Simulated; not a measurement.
## Gap bowing between TiO₂ and HfO₂

Plane-wave DFT, PBE+U, scalar-relativistic PAW potentials, cutoff 420 eV, no spin-orbit coupling; no spin polarisation. U_eff = 4.0 eV on Ti. Hf takes a share x of the Ti sites in ordered cells of 12 atoms, both ends in space group I4_1/amd (not the usual structure of HfO₂); cell and atoms relaxed, the order of lowest energy found at each x, Kohn–Sham gaps over the whole zone.

| x | space group | V (Å³/atom) | gap (eV) |
| --- | --- | --- | --- |
| 0.000 | I4_1/amd | 11.874 | 2.620 |
| 0.250 | C222 | 12.483 | 2.709 |
| 0.500 | P2/c | 13.085 | 3.144 |
| 0.750 | C222 | ? | ? |
| 1.000 | I4_1/amd | 14.328 | 4.423 |

**Question.** Fit the bowing parameter and predict the missing row.

**Answer.** With E_g(x) = (1 − x)E_A + xE_B − b x(1 − x), the given alloys yield b = 1.93 eV at x = 0.250, 1.51 eV at x = 0.500; least squares gives b = 1.66 eV. At x = 0.750 the line stands at 3.972 eV and the fit at 3.661 eV; the run gave 3.294 eV. The miss is 367 meV: this row alone gives b = 3.62 eV, so one b doesn't serve. Row by row, b is largest next to the wide-gap end, as expected where even a small share of the narrow-gap member's atoms brings its own states to a band edge. Another order at x = 0.500 has a gap of 2.670 eV against 3.144 eV, so the order alone moves the gap by 0.47 eV. A linear mix of volumes gives 13.714 Å³/atom against 13.706 (-0.1 %).

Cost: about 31 core-minutes for the runs cited, on Intel Xeon Platinum 8375C (Ice Lake) (shared hosts).